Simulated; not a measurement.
# SiO2: gradients before and after relaxing the atoms

Start: an entry of the Crystallography Open Database (COD; perhaps a calculated or model structure), atoms as given.

Space group Ima2 (No. 46); a = 10.2170, b = 7.9579, c = 4.9565 Å.

```csv
site,Wyckoff,site symmetry,x,y,z
Si,8c,1,0.8982,0.3566,0.5000
O5,8c,1,0.9207,0.1906,0.3152
O9,4b,m..,0.7500,0.4245,0.4584
O11,4a,..2,0.5000,0.0000,0.9057
```

One atom of each set is listed; the run and its k-mesh use a cell of 12 atoms with edges of 6.93, 6.93, 6.93 Å.

Level of theory: DFT, PBE, plane waves and PAW, scalar-relativistic, 420 eV cutoff, Γ-centred 5×5×5 k-points, Fermi–Dirac smearing 0.02 eV.

The largest force at the start is 0.41 eV/Å. Relaxing the ions at fixed cell moves them by 0.061 Å at most (atom 9, O) and 0.028 Å rms.

| site | moved (Å) | first shell before | first shell after | V_zz before (10²¹ V/m²) | η before |
| --- | --- | --- | --- | --- | --- |
| Si | 0.015 | 4 O at 1.61–1.62 Å | 4 O at 1.61–1.63 Å | 0.71 | 0.89 |
| O5 | 0.014 | 2 Si at 1.62 Å, angle 135° | 2 Si at 1.63 Å, angle 136° | 8.80 | 0.34 |
| O9 | 0.061 | 2 Si at 1.62 Å, angle 138° | 2 Si at 1.63 Å, angle 135° | 8.92 | 0.27 |
| O11 | 0.018 | 2 Si at 1.61 Å, angle 146° | 2 Si at 1.61 Å, angle 147° | 9.52 | 0.18 |

(1) How do the gradients change?

Answers

(1) 

| site | V_zz after | η after | change of V_zz |
| --- | --- | --- | --- |
| Si | -0.65 | 0.77 | – |
| O5 | 8.86 | 0.32 | +0.06 |
| O9 | 8.62 | 0.35 | -0.30 |
| O11 | 9.50 | 0.17 | -0.02 |

The largest change of V_zz along a kept axis is on O9, from 8.92 to 8.62. In per cent, |V_zz| changes by -3 to +1 on O (all sites that start above 0.5, bar those whose gradient vanishes or changes sign or whose main axis turns by over 40°). On Si the largest principal value lies along another axis in the second run, so the two V_zz can't be compared directly.

Run times: of two timed runs behind this (inputs of 12 atoms), the shorter needed 27 s of wall time and the longer 59 s, on one thread of Arm Neoverse V2. Launch command: `dft run input.yaml --threads 1 --pin off --max-ram 2560MiB --backend cpu --events-out ev --progress --plain --runs-dir out`. The hosts were shared with other jobs. The program was a development build.
